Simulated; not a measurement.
Input and command of a plane-wave DFT calculation:

```yaml
crystal:
  lattice:
    - [5.3484276426, 0.0, 0.0]
    - [0.0, 5.3484276426, 0.0]
    - [0.0, 0.0, 5.3484276426]
  atoms:
    - { symbol: Cs, position: [0.0, 0.0, 0.0] }
    - { symbol: Hg, position: [0.5, 0.5, 0.5] }
    - { symbol: Cl, position: [0.0, 0.5, 0.5] }
    - { symbol: Cl, position: [0.5, 0.0, 0.5] }
    - { symbol: Cl, position: [0.5, 0.5, 0.0] }
basis:
  ecutwfc: 420
kpoints:
  mp_grid: { grid: [8, 8, 8] }
hamiltonian:
  xc: pbesol
scf:
  occupations: { method: gaussian, width: 0.1 }
output:
  forces: true
  stress: true
  eigenvalues: true
```

```bash
dft run input.yaml --threads 1 --pin off --max-ram 2560MiB --backend cpu --events-out ev --progress --plain --runs-dir out
```

Processor: Arm Neoverse V1, 1 thread, on a host shared with other jobs.

**Question.** Estimate time, memory and problem size.

**Answer.** About 11 s on 1 thread of Arm Neoverse V1, on a shared host, peak memory 0.44 GiB. It solves 30 bands at 35 k points (the mesh reduced by symmetry) with about 2945 plane waves, in 7 SCF iterations.
